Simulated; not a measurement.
**A run on Zn$_{3}$CdS$_{4}$ that went wrong**

Someone meant to compute Zn$_{3}$CdS$_{4}$ with PBE, plane waves and PAW and wrote this input.

```yaml
crystal:
  lattice:
    - [5.51101202, 0.0, 0.0]
    - [0.0, 5.51101202, 0.0]
    - [0.0, 0.0, 5.51101202]
  atoms:
    - { symbol: Zn, position: [0.0, 0.5, 0.5], spin: 2.0 }
    - { symbol: Zn, position: [0.5, 0.0, 0.5] }
    - { symbol: Zn, position: [0.5, 0.5, 0.0] }
    - { symbol: Cd, position: [0.0, 0.0, 0.0] }
    - { symbol: S, position: [0.26268019, 0.26268019, 0.26268019] }
    - { symbol: S, position: [0.73731981, 0.73731981, 0.26268019] }
    - { symbol: S, position: [0.26268019, 0.73731981, 0.73731981] }
    - { symbol: S, position: [0.73731981, 0.26268019, 0.73731981] }
basis:
  ecutwfc: 420
kpoints:
  mp_grid: { grid: [6, 6, 6] }
hamiltonian:
  xc: pbe
scf:
  occupations: { method: gaussian, width: 0.02 }
output:
  forces: true
  stress: true
  eigenvalues: true
  populations: true
magnetization:
  spin_polarized: false
```

Command:

```bash
dft run input.yaml --threads 2 --pin off --max-ram 4096MiB --backend cpu --events-out ev --progress --plain --runs-dir out
```

The program printed:

```text
Error: inconsistent input (magnetization.spin_polarized): false but per-atom `spin:`, `per_species`, `initial_magnetization`, `magnetic_field`, or `spin_locking` is set
```

**Question.** What is wrong, and how is it cured?

**Answer.** The fault is starting moments without spin polarisation. Moments need two spin channels. The cure is the moments removed, as this run is meant to be without spin (a magnetic crystal would need spin polarisation switched on instead).

Mended input, as a difference:

```diff
 crystal:
   atoms:
-    - { symbol: Zn, position: [0.0, 0.5, 0.5], spin: 2.0 }
+    - { symbol: Zn, position: [0.0, 0.5, 0.5] }
-magnetization:
-  spin_polarized: false
```

Result of the mended run: a pressure of 1.97 GPa, a largest force of 0.035 eV/Å, a gap on the mesh of 1.78 eV.

The mended run took 20 s on 2 threads of Arm Neoverse N1 (shared host), peak memory 0.46 GiB.